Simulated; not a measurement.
# AuTe2

Method: r²SCAN, scalar-relativistic; no spin polarisation; PAW, 500 eV, Γ-centred 10×10×8 mesh, 0.05 eV Gaussian smearing. The datasets are the program's generated set soft_2.

```yaml
crystal:
  lattice:
    - [3.62566, -2.10005, 0.00897]
    - [3.62566, 2.10005, 0.00897]
    - [0.00915, 0.00000, 5.17440]
  atoms:
    - { symbol: Te, position: [0.67371, 0.67371, 0.71147] }
    - { symbol: Te, position: [0.32629, 0.32629, 0.28853] }
    - { symbol: Au, position: [0.00000, 0.00000, 0.00000] }
```

The chain of runs began from a cell as deposited in COD, expanded in volume. The relaxation kept the space group but changed the cell's proportions, one axis by 4 % at equal volume, so the results may not describe the measured structure. At a tolerance of 0.15 Å the relaxed cell reads as P-3m1. The database's entry of this formula in the relaxed cell's space group, C2/m, has axes of 4.415 × 5.070 × 7.195 Å and 26.84 Å³/atom (1988), the relaxed one 4.200 × 5.174 × 7.251 Å and 26.27.

Path: Γ–C | C2–Y2–Γ–M2–D | D2–A–Γ | L2–Γ–V2, with Γ = (0.000, 0.000, 0.000), C = (0.334, -0.334, 0.000), C2 = (-0.334, -0.666, 0.000), Y2 = (-0.500, -0.500, 0.000), M2 = (-0.500, -0.500, -0.500), D = (-0.333, -0.667, -0.500), D2 = (0.333, -0.333, -0.500), A = (0.000, 0.000, -0.500), L2 = (0.000, -0.500, -0.500), V2 = (0.000, -0.500, 0.000) in reciprocal vectors of the calculation's cell.

Q: Is it a metal or an insulator, and if it has a gap, where are the band edges on this path?

A: A metal: bands cross the Fermi level.

Levels between -5 and 3 eV from the Fermi level at the path's named points:
| point | below E_F (eV) | above E_F (eV) |
| --- | --- | --- |
| Γ | -4.74 -4.73 -3.83 -0.67 -0.57 -0.27 -0.19 | 1.16 |
| C and C2 | -4.90 -4.86 -4.59 -2.09 -1.74 -1.53 -1.11 -1.06 | 1.68 |
| Y2 | -4.55 -4.49 -3.77 -3.72 -3.57 -2.64 -0.79 | 1.89 |
| M2 | -4.56 -4.54 -4.29 -1.72 -1.08 -0.76 | 0.29 |
| D and D2 | -4.83 -4.77 -4.55 -4.38 -3.74 -3.72 | 2.27 2.27 |
| A | -4.76 -4.75 -2.21 -2.05 -1.76 -1.56 | 1.31 1.39 |
| L2 | -4.86 -4.55 -4.49 -4.27 -1.76 -0.92 -0.51 | 0.51 |
| V2 | -4.54 -4.44 -3.74 -3.67 -3.48 -2.61 -1.08 | 1.93 |

With 51 valence electrons in the calculation's cell and no magnetic order, the bands, two electrons each, can't all be full or empty: band theory demands a metal.

Spin–orbit coupling, which matters for such heavy elements, is left out. Spin polarisation wasn't tried.

Timing: a run of the r2SCAN single point behind this (3 atoms in its input) took 2.1 min of wall time on 4 threads of Arm Neoverse N1, with a peak memory of 1.8 GiB. The command was `dft run input.yaml --threads 4 --pin off --max-ram 7168MiB --backend cpu --events-out ev --progress --plain --runs-dir out`. The host was shared, and the program was a development build.
